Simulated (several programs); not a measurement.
## Many methods on one cell: Lu₂CCl₂ (R-3m)

Lu₂CCl₂ (R-3m) from a database structure, relaxed with r2SCAN+rVV10 in the unnamed code, was computed with several methods. Space group R-3m (No. 166), trigonal; a = 3.578 Å, c = 27.101 Å in the conventional setting, 20.03 Å³ an atom. Around Lu lie 3 C at 2.43 Å and 3 Cl at 2.69 Å; around C lie 6 Lu at 2.43 Å; around Cl lie 3 Lu at 2.69 Å. Calculated for a static, non-magnetic cell.

```
CELL_PARAMETERS angstrom
1.78882 1.03277 9.03364
-1.78882 1.03277 9.03364
0.00000 -2.06555 9.03364
ATOMIC_POSITIONS crystal
Lu 0.11909 0.11909 0.11909
Lu 0.88091 0.88091 0.88091
C 0.50000 0.50000 0.50000
Cl 0.72227 0.72227 0.72227
Cl 0.27773 0.27773 0.27773
```

Gaps and times are for a single point on this cell; volume and bulk modulus come from each method's own relaxation or energy curve at fixed shape, which is too stiff where a cell has free coordinates or axes. Times are rough, from shared hosts (Arm Neoverse V1; Arm Neoverse V2), and each method has its own mesh and cell size. A double dagger marks a value from a curve with shape and coordinates held. Gaps from k meshes are read at a limited set of points (mesh, symmetry points, PBE's band edges), so each method's own least gap may be somewhat smaller. Times of the plane-wave rungs are withheld (a dash), since they come from other jobs, hosts and meshes; the meshes of hybrids and Hartree-Fock don't converge their gaps to the digits shown. Curves at held shape can't give the bulk modulus of a layered or molecular crystal, so none is listed. d marks a direct gap, i an indirect one (no mark: not told apart), a dash a value that wasn't computed or didn't pass its checks.

```tsv
method	kind	gap (eV)	own volume (Å³/atom)	bulk modulus (GPa)	atoms computed	processor time
PBE-D3(BJ)	semilocal	–	20.05	–	5	–
r2SCAN+rVV10	semilocal	–	20.03	–	5	–
PBE-D4	semilocal	–	20.31	–	5	–
light PBE (260 eV, its own mesh)	light plane-wave	0.87 i	–	–	5	3.4 s
LDA	semilocal	0.78 i	–	–	5	–
PBE	semilocal	0.89 i	–	–	5	–
r2SCAN	semilocal	1.19 i	–	–	5	–
PBE+SOC	semilocal	0.87 i	–	–	5	–
LC-ωPBE	hybrid	6.25 i	–	–	5	–
HSE06	hybrid	1.70 i	–	–	5	–
PBE0	hybrid	2.38 i	–	–	5	–
```

Against HSE06 (1.70 eV) the nearest gap at the points sampled is that of r2SCAN (-0.51 eV) and the farthest that of LC-ωPBE (+4.55 eV). HSE06 is only a yardstick of convenience, and nearness to it can be luck.

Runs without a result: GLLB-SC (GPAW) (single point).

Only the rows marked +SOC include spin-orbit coupling.
